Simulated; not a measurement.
**Relaxation of MgGa17N18**

The calculation used DFT PBE, scalar-relativistic, plane waves, PAW. Run with 420 eV cutoff, 3×3×3 k-mesh, Gaussian smearing of 0.01 eV, no spin polarisation.

What was changed: Mg on a Ga site (Wyckoff letter b), charge -1, atoms relaxed at the host's cell.

In a supercell of 36 atoms the defect feels its periodic images.

Spin polarisation was left out.

Command:

```bash
dft run input.yaml --threads 4 --pin off --max-ram 8192MiB --backend cpu --events-out ev --progress --plain --runs-dir out
```

Input:

```yaml
crystal:
  lattice:
    - [0.0, 5.5743817777, -5.2431684676]
    - [4.8275562299, -2.7871908889, -5.2431684676]
    - [-4.8275562299, -2.7871908889, -5.2431684676]
  atoms:
    - { symbol: Mg, position: [0.9405220183, 0.2808700056, 0.2758304519] }
    - { symbol: Ga, position: [0.2764844184, 0.9458002499, 0.2790790428] }
    - { symbol: Ga, position: [0.9457010918, 0.6108940673, 0.9448733179] }
    - { symbol: Ga, position: [0.6114663296, 0.6108964676, 0.2791021431] }
    - { symbol: Ga, position: [0.2765285852, 0.2800473169, 0.9448930515] }
    - { symbol: Ga, position: [0.9456554134, 0.9457911767, 0.6099170165] }
    - { symbol: Ga, position: [0.6114055557, 0.9457136293, 0.9448331328] }
    - { symbol: Ga, position: [0.277674831, 0.6120357374, 0.6111008704] }
    - { symbol: Ga, position: [0.6114728996, 0.2800434714, 0.6099320861] }
    - { symbol: Ga, position: [0.8873901156, 0.8908897217, 0.2208050736] }
    - { symbol: Ga, position: [0.2224545557, 0.5568541705, 0.2200872564] }
    - { symbol: Ga, position: [0.8873935503, 0.2217663017, 0.8899610932] }
    - { symbol: Ga, position: [0.5565264032, 0.2217458507, 0.2208143577] }
    - { symbol: Ga, position: [0.2219193147, 0.8900430673, 0.8891322522] }
    - { symbol: Ga, position: [0.8866716109, 0.5568452234, 0.5558583871] }
    - { symbol: Ga, position: [0.5557393954, 0.5562937691, 0.889132537] }
    - { symbol: Ga, position: [0.2224491886, 0.2210758522, 0.5558532995] }
    - { symbol: Ga, position: [0.555715405, 0.8900510859, 0.5553345999] }
    - { symbol: "N", position: [0.8121635952, 0.1538335528, 0.1421638098] }
    - { symbol: "N", position: [0.1519769969, 0.8208454813, 0.1525637031] }
    - { symbol: "N", position: [0.8191896848, 0.4863599577, 0.8198747519] }
    - { symbol: "N", position: [0.4864741577, 0.4863587408, 0.1525875133] }
    - { symbol: "N", position: [0.1520037892, 0.153527107, 0.8198881495] }
    - { symbol: "N", position: [0.8191471772, 0.8208422008, 0.4853857853] }
    - { symbol: "N", position: [0.485511551, 0.8198638689, 0.8189194619] }
    - { symbol: "N", position: [0.1519966132, 0.486391161, 0.4853964226] }
    - { symbol: "N", position: [0.4864770122, 0.1535240695, 0.4854086682] }
    - { symbol: "N", position: [0.1018763891, 0.0914509166, 0.4366325378] }
    - { symbol: "N", position: [0.4300692937, 0.7644541521, 0.4300712108] }
    - { symbol: "N", position: [0.1070139792, 0.4357846185, 0.0932983815] }
    - { symbol: "N", position: [0.7564087112, 0.439078312, 0.4380903786] }
    - { symbol: "N", position: [0.4282014002, 0.0971352552, 0.0962252186] }
    - { symbol: "N", position: [0.0966521908, 0.7644562606, 0.7634942997] }
    - { symbol: "N", position: [0.7628046769, 0.7625528662, 0.0962206797] }
    - { symbol: "N", position: [0.4301051881, 0.4310086008, 0.7635191756] }
    - { symbol: "N", position: [0.7628026352, 0.0971457153, 0.7616357828] }
  host:
    lattice:
      - [3.2183708199, 0.0, 0.0]
      - [-1.60918541, 2.7871908889, 0.0]
      - [0.0, 0.0, 5.2431684676]
    atoms:
      - { symbol: Ga, position: [0.6666666667, 0.3333333333, 0.499134868] }
      - { symbol: Ga, position: [0.3333333333, 0.6666666667, 0.999134868] }
      - { symbol: "N", position: [0.6666666667, 0.3333333333, 0.875865132] }
      - { symbol: "N", position: [0.3333333333, 0.6666666667, 0.375865132] }
total_charge: -1
basis:
  ecutwfc: 420
  xc_grid: 2
kpoints:
  mp_grid: { grid: [3, 3, 3], shift: [0.0, 0.0, 0.0] }
hamiltonian:
  xc: pbe
scf:
  occupations: { method: gaussian, width: 0.01 }
output:
  forces: true
  stress: false
  eigenvalues: true
  charged_corrections:
    defect_position: [0.94473282, 0.27806616, 0.27806616]
    epsilon: [[10.4928, 0.0, 0.0], [0.0, 10.4928, 0.0], [0.0, 0.0, 11.6882]]
  write_density: true
  write_potential: true
  elf: true
  volumetric_format: npy
relax:
  adjacent_minimum: "off"
  f_tol: 0.025
  max_steps: 45
```

F is the free energy.

Steps:

| step | F − F(1) (eV) | largest force component (eV/Å) |
| --- | --- | --- |
| 1 | 0.0000 | 0.938 |
| 2 | -0.0477 | 0.478 |
| 3 | -0.0641 | 0.008 |
| 4 | -0.0641 | 0.009 |

Relaxed structure:

```yaml
crystal:
  lattice:
    - [0.00000, 5.57438, -5.24317]
    - [4.82756, -2.78719, -5.24317]
    - [-4.82756, -2.78719, -5.24317]
  atoms:
    - { symbol: Mg, position: [0.94471, 0.27938, 0.27816] }
    - { symbol: Ga, position: [0.27609, 0.94639, 0.27999] }
    - { symbol: Ga, position: [0.94655, 0.61076, 0.94515] }
    - { symbol: Ga, position: [0.61170, 0.61077, 0.28000] }
    - { symbol: Ga, position: [0.27610, 0.28122, 0.94515] }
    - { symbol: Ga, position: [0.94656, 0.94639, 0.60954] }
    - { symbol: Ga, position: [0.61155, 0.94621, 0.94500] }
    - { symbol: Ga, position: [0.27774, 0.61242, 0.61118] }
    - { symbol: Ga, position: [0.61171, 0.28123, 0.60954] }
    - { symbol: Ga, position: [0.88734, 0.89130, 0.22078] }
    - { symbol: Ga, position: [0.22190, 0.55656, 0.21997] }
    - { symbol: Ga, position: [0.88734, 0.22201, 0.89006] }
    - { symbol: Ga, position: [0.55662, 0.22201, 0.22079] }
    - { symbol: Ga, position: [0.22148, 0.89045, 0.88921] }
    - { symbol: Ga, position: [0.88653, 0.55656, 0.55534] }
    - { symbol: Ga, position: [0.55577, 0.55615, 0.88922] }
    - { symbol: Ga, position: [0.22189, 0.22121, 0.55533] }
    - { symbol: Ga, position: [0.55578, 0.89046, 0.55492] }
    - { symbol: N, position: [0.81373, 0.14840, 0.14718] }
    - { symbol: N, position: [0.15188, 0.82084, 0.15258] }
    - { symbol: N, position: [0.81914, 0.48654, 0.81960] }
    - { symbol: N, position: [0.48617, 0.48654, 0.15258] }
    - { symbol: N, position: [0.15187, 0.15381, 0.81960] }
    - { symbol: N, position: [0.81914, 0.82085, 0.48531] }
    - { symbol: N, position: [0.48536, 0.82002, 0.81880] }
    - { symbol: N, position: [0.15200, 0.48667, 0.48544] }
    - { symbol: N, position: [0.48617, 0.15381, 0.48531] }
    - { symbol: N, position: [0.10268, 0.09105, 0.43612] }
    - { symbol: N, position: [0.43003, 0.76471, 0.42967] }
    - { symbol: N, position: [0.10268, 0.43736, 0.08980] }
    - { symbol: N, position: [0.75636, 0.43736, 0.43612] }
    - { symbol: N, position: [0.42796, 0.09730, 0.09606] }
    - { symbol: N, position: [0.09623, 0.76470, 0.76347] }
    - { symbol: N, position: [0.76263, 0.76263, 0.09607] }
    - { symbol: N, position: [0.43003, 0.43090, 0.76348] }
    - { symbol: N, position: [0.76262, 0.09730, 0.76139] }
```

The run converged. Time: 3.2 min on 4 threads of Intel(R) Xeon(R) Processor @ 2.70GHz (shared host), peak memory 2.3 GiB.